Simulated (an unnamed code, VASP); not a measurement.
One calculation of ScAl, two programs

```
CELL_PARAMETERS angstrom
3.37928 0.00000 0.00000
0.00000 3.37928 0.00000
0.00000 0.00000 3.37928
ATOMIC_POSITIONS crystal
Sc 0.50000 0.50000 0.50000
Al 0.00000 0.00000 0.00000
```

Alike in both runs: functional PBE; k mesh 16 × 16 × 16; occupations gaussian, width 0.1 eV; no spin polarisation.

The unnamed code relaxed the structure, and its values are those at the end. VASP's run is a single point on that final structure, the one shown.

|  | VASP | unnamed code |
| --- | --- | --- |
| version | VASP 6.6.1 | unnamed code |
| potentials or method | VASP PAW PBE potentials, release 64 (Sc_sv, Al) | scalar-relativistic, plane waves, PAW |
| plane-wave cutoff (eV) | 520 | 420 |
| valence electrons in the cell | 14 | 14 |

```csv
,VASP,unnamed code,unnamed code less VASP
gap on the k mesh at the Fermi level (eV),none,none,-
pressure (GPa),0.1,0.0,-0.07
```

A gap of «none» marks a metal or a gap that the smearing closes.

Time and hardware:

- unnamed code: 15 s of wall time on 1 thread of an Arm Neoverse V2, started by `dft run input.yaml --threads 1 --pin off --max-ram 2048MiB --backend cpu --events-out ev --progress --plain --runs-dir out`.

Each time is that of a single run on a host shared with other jobs, which can slow it. The unnamed code's time covers its whole relaxation, of 4 steps. The unnamed code was a development build. These times show the scale of the cost.
